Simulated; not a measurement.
Input of a run:

input.yaml

```yaml
crystal:
  lattice:
    - [1.7487, 1.0096124157, 6.827]
    - [-1.7487, 1.0096124157, 6.827]
    - [0.0, -2.0192248315, 6.827]
  atoms:
    - { symbol: Ag, position: [0.844, 0.844, 0.844] }
    - { symbol: Cr, position: [0.0, 0.0, 0.0], spin: 3.0 }
    - { symbol: S, position: [0.2659, 0.2659, 0.2659] }
    - { symbol: S, position: [0.7287, 0.7287, 0.7287] }
hamiltonian:
  xc: pbe
  pseudopotentials: { kind: paw }
magnetization:
  spin_polarized: true
kpoints:
  mp_grid: { grid: [9, 9, 9] }
scf:
  occupations: { method: fermi_dirac, width: 0.05 }
output:
  forces: true
  stress: true
relax:
  f_tol: 0.01
  max_steps: 40
  cell: { stress_tol: 0.05 }
```

Potentials or basis: built-in PAW.

Command:

```bash
$ dft run input.yaml --threads 2 --pin off --max-ram 5120MiB --backend cpu --events-out ev --progress --plain --runs-dir out
```

Problem. Predict the space group after relaxing (to 0.05 Å).

Solution. R3m (No. 160).

Problem. Estimate the net moment.

Solution. 3.00 μB per cell.

Problem. Predict the site moments.

Solution. Ag +0.01; Cr +2.67; S -0.02, -0.06 μB.

Problem. Predict the relaxed cell.

Solution. a = 7.090 Å, b = 7.090 Å, c = 7.090 Å, α = 28.94°, β = 28.94°, γ = 28.94°.

The path:
| step | energy change (eV) | largest force (eV/Å) | volume (Å³) |
| --- | --- | --- | --- |
| 1 | 0.0000 | 0.5424 | 72.32 |
| 2 | -0.0223 | 0.1757 | 73.87 |
| 3 | -0.0255 | 0.0557 | 73.77 |
| 4 | -0.0258 | 0.0134 | 73.80 |
| 5 | -0.0258 | 0.0032 | 73.81 |
| 6 | -0.0262 | 0.0032 | 73.81 |

Caveat: the plane-wave basis is chosen anew once the cell has moved, so the energies of steps on either side of that aren't comparable; a cell with one magnetic atom can't hold antiferromagnetic order, which such compounds often take. PBE usually gives volumes a little too large and moduli too small.

Timing: the PBE cell relaxation behind this (4 atoms in its input) took 94 s on 2 threads of Arm Neoverse V2, with a peak memory of 0.55 GiB. The host was shared, so the time is rough. The program was a development build.
